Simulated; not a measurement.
Na2S: the effect of functional

Na2S:

```xyz
3
Lattice="0.0000 3.3166 3.3166 3.3166 0.0000 3.3166 3.3166 3.3166 0.0000" Properties=species:S:1:pos:R:3 pbc="T T T"
S     0.0000    0.0000    0.0000
Na    4.9749    4.9749    4.9749
Na    1.6583    1.6583    1.6583
```

The cell isn't the ideal one: volume scaled by 1.04.

Alike in all runs:

| Quantity | Value |
| --- | --- |
| Program | unnamed code |
| Task | single point |
| Potentials or basis | all-electron LAPW, scalar-relativistic |
| Basis error allowed | 0.002 eV/atom |
| k mesh | 7 × 7 × 7 |
| Occupations | fermi-dirac, width 0.05 eV |
| Spin | no spin polarisation |

Problem. One run gave: gap on the mesh 2.24 eV; pressure -1.6 GPa. Which functional did it use?
A. r2SCAN
B. PBEsol
C. LDA

Solution. B.

```csv
functional,cutoff,gap on the mesh (eV),pressure (GPa)
LDA,140 eV (chosen from the basis error),2.12,-3.0
PBEsol,139 eV (chosen from the basis error),2.24,-1.6
r2SCAN,140 eV (chosen from the basis error),2.90,-1.5
```

Runs at the PBE level aren't shown here.

Wall-clock times with 3 atoms in the input: LDA single point, 1.7 s; PBEsol single point, 1.8 s; r2SCAN single point, 2.5 s. They ran on 2 threads of Arm Neoverse V1. This isn't a like-for-like benchmark. The hosts were shared, so the times are rough. The program was a development build.
